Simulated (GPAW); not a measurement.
A run of GPAW 26.7.0:

File run.py:

```python
from ase.dft.bandgap import bandgap
from ase.io import read, write
from ase.units import GPa
from gpaw import GPAW, PW

atoms = read('POSCAR')
atoms.set_initial_magnetic_moments([2.0, 2.0])

calc = GPAW(mode=PW(500),
            xc='LDA',
            kpts={'size': (7, 7, 7), 'gamma': True},
            occupations={'name': 'fermi-dirac', 'width': 0.05},
            nbands=27,
            maxiter=120,
            txt='gpaw.txt')
atoms.calc = calc
energy = atoms.get_potential_energy()
forces = atoms.get_forces()
stress = atoms.get_stress()
calc.write('gs.gpw')
write('result.traj', atoms)
print(f'Energy: {energy:.6f} eV')
print('Forces (eV/A):')
print(forces.round(4))
print('Stress (GPa):', (stress / GPa).round(3))
print('Moments:', calc.get_magnetic_moments().round(3))
print('Fermi level:', round(calc.get_fermi_level(), 4), 'eV')
print(f'Gap: {bandgap(calc)[0]:.4f} eV, direct: {bandgap(calc, direct=True)[0]:.4f} eV')
```

POSCAR

```
TiNi
1.0
    2.9880661300      0.0000000000      0.0000000000
    0.0000000000      2.9880661300      0.0000000000
    0.0000000000      0.0000000000      2.9880661300
Ni Ti
1 1
Direct
    0.0000000000      0.0000000000      0.0000000000
    0.5000000000      0.5000000000      0.5000000000
```

Potentials or basis: the program's PAW data sets (release 1.2.1) made for this functional, pw.

The run is started by

```console
$ OMP_NUM_THREADS=1 python run.py
```

Hardware: 1 thread of Arm Neoverse V2, on a shared host.

Estimate the wall time of this run.

Wall time 15 s on 1 thread of Arm Neoverse V2 (shared host), peak memory 0.15 GiB. Counts: scf iterations 14, plane waves 691, bands 27, k points 20.
